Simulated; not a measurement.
## Compressing BaGe2: a fit and a missing row

BaGe2, I4_1/amd, a = 4.814 Å, c = 14.871 Å. The structure is a COD entry; whether it is the stable form wasn't checked. The program: PBE, PAW, 420 eV, Γ-centred 10×10×10 mesh on 6 atoms, Gaussian smearing 0.10 eV; no spin polarisation. Shape and atoms are relaxed at each volume; pressure is positive in compression.

| V (Å³/atom) | P (GPa) |
| --- | --- |
| 25.274 | 6.57 |
| 26.135 | 4.52 |
| 26.997 | ? |
| 27.859 | 1.27 |
| 28.720 | 0.00 |
| 29.582 | -1.08 |
| 30.443 | -2.01 |
| 31.592 | -3.03 |

Question: Take V0 = 28.720 Å³/atom, fit the third-order Birch–Murnaghan form to the other rows, and predict the missing pressure.

Answer: With the Eulerian strain f = ½[(V0/V)^(2/3) − 1] and y = P/[3f(1 + 2f)^(5/2)], the form is the line y = B0 + 1.5 B0 (B0′ − 4) f. Rows (f, y): 0.04447, 39.8; 0.03245, 39.7; 0.01025, 39.3; -0.00976, 38.7; -0.01905, 38.8; -0.03078, 38.5. Means f = 0.004597, y = 39.133; Σ(Δf)² = 0.004414, ΣΔfΔy = 0.07982; the slope is their ratio. y = 39.05 + 18.08 f GPa, so B0 = 39.0 GPa and B0′ = 4 + 2 × (18.08)/(3 × 39.05) = 4.31. At V = 26.997, f = 0.02105, y = 39.43 and P = 2.76 GPa. The run gave 2.77 GPa, so the fit is 0.01 GPa too low, a small miss on the scale of the series.

Cost: 8 runs of about 12 core-minutes in all, on Intel Xeon 6975P-C (Granite Rapids) (shared hosts).